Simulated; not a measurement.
The system is NiI2.

```xyz
3
Lattice="1.9460 1.1235 6.5447 -1.9460 1.1235 6.5447 0.0000 -2.2470 6.5447" Properties=species:S:1:pos:R:3 pbc="T T T"
I     0.0000    0.0000   14.7255
I     0.0000    0.0000    4.9085
Ni    0.0000    0.0000    0.0000
```

| Property | Result |
| --- | --- |
| Program | unnamed code |
| Task | single point |
| Functional | PBE |
| Potentials or basis | built-in PAW |
| Cutoff | 420 eV (not typed: the program's choice for these potentials) |
| k mesh | 8 × 8 × 8 |
| Occupations | fermi-dirac, width 0.05 eV |
| Spin | collinear spin, ferromagnetic start |
| Starting moments | [0.0, 0.0, 1.0] μB |

On this cell: pressure -0.2 GPa; largest force 0.803 eV/Å; net moment 1.96 μB per cell; site moments I +0.22; Ni +1.28 μB; band gap on the k mesh none (metal or under the smearing width).

The same run follows on a disturbed copy (atoms moved at random, drawn with an rms of 0.05 Å):

```
I Ni
1.0
     1.94600    1.12352    6.54467
    -1.94600    1.12352    6.54467
     0.00000   -2.24705    6.54467
I Ni
2 1
Direct
  0.75452 0.75215 0.73586
  0.24329 0.25669 0.24939
  0.99030 0.01025 0.99722
```

Problem. What does the disturbed cell give?

Solution. The energy (extrapolated to zero smearing) moves by -10.1 meV/atom; pressure 0.1 GPa; largest force 0.691 eV/Å; net moment 1.96 μB per cell; site moments I +0.22; Ni +1.27 μB; band gap on the k mesh none (metal or under the smearing width).

Forces in eV/Å, atoms in the order of the input:
```
I   -0.069 -0.056 -0.637
I   -0.014  0.013  0.690
Ni   0.083  0.043 -0.054
```

Stress tensor (GPa, compression positive):
```
 0.83 -0.02 -0.13
-0.02  0.88 -0.16
-0.13 -0.16 -1.28
```

Caveats: semilocal functionals often make such compounds metallic where correlation or magnetic order opens a gap, which also shifts bond lengths.

Timing: of two timed runs behind this (PBE single point; inputs of 3 atoms), the shorter needed 29 s of wall time and the longer 3.1 min, on one thread of Intel Xeon at 2.3 GHz. Launch command: `dft run input.yaml --threads 1 --pin off --max-ram 3584MiB --backend cpu --events-out ev --progress --plain --runs-dir out`. The hosts were shared, so the times are rough. The program was a development build.
